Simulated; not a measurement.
Te2Pd (Merenskyite):

```
Te Pd
1.0
     4.03650    0.00000    0.00000
    -2.01825    3.49571    0.00000
     0.00000    0.00000    5.12620
Te Pd
2 1
Cartesian
  2.0183 1.1652 3.8446
  0.0000 2.3305 1.2815
  0.0000 0.0000 0.0000
```

```yaml
Program: an electronic-structure code
Task: relaxation of cell and atoms
Functional: RPBE
Dispersion: D4
Potentials_or_basis: built-in PAW
Cutoff: "420 eV (not typed: the program's choice for these potentials)"
k_mesh: 8 × 8 × 5
Occupations: fermi-dirac, width 0.05 eV
Spin: no spin polarisation
```

At the start: volume 24.11 Å³/atom.

Question: How do energy, volume and symmetry change on relaxing?

Answer: It ends after 6 steps and the volume is 23.45 Å³/atom (-2.8 %); space group P-3m1 (No. 164, to 0.05 Å).

The path:
```tsv
step	energy change (eV)	largest force (eV/Å)	volume (Å³)
1	0.0000	1.0864	72.33
2	-0.0849	0.6199	71.67
3	-0.1333	0.0345	70.90
4	-0.1349	0.0087	70.17
5	-0.1349	0.0013	70.34
6	-0.1344	0.0013	70.34
```

Final structure:
```cif
data_structure
_symmetry_space_group_name_H-M 'P 1'
_symmetry_Int_Tables_number 1
_cell_length_a 4.0256
_cell_length_b 4.0256
_cell_length_c 5.0118
_cell_angle_alpha 90.000
_cell_angle_beta 90.000
_cell_angle_gamma 120.000
_cell_volume 70.34
loop_
_atom_site_label
_atom_site_type_symbol
_atom_site_fract_x
_atom_site_fract_y
_atom_site_fract_z
_atom_site_occupancy
Te1 Te 0.66667 0.33333 0.72379 1
Te2 Te 0.33333 0.66667 0.27621 1
Pd1 Pd 0.00000 0.00000 0.00000 1
```

Caveat: the plane-wave basis is chosen anew once the cell has moved, so the energies of steps on either side of that aren't comparable; the PAW data sets come from PBE, with cores solved anew for the run's functional, which leaves a small shift of forces and pressure.

Run time: the RPBE+D4 cell relaxation behind this (3 atoms in its input) needed 12 s (wall time) on 2 threads of Arm Neoverse V1, with a peak memory of 0.39 GiB. The command was `dft run input.yaml --threads 2 --pin off --max-ram 5120MiB --backend cpu --events-out ev --progress --plain --runs-dir out`. The host was shared, and the program was a development build.
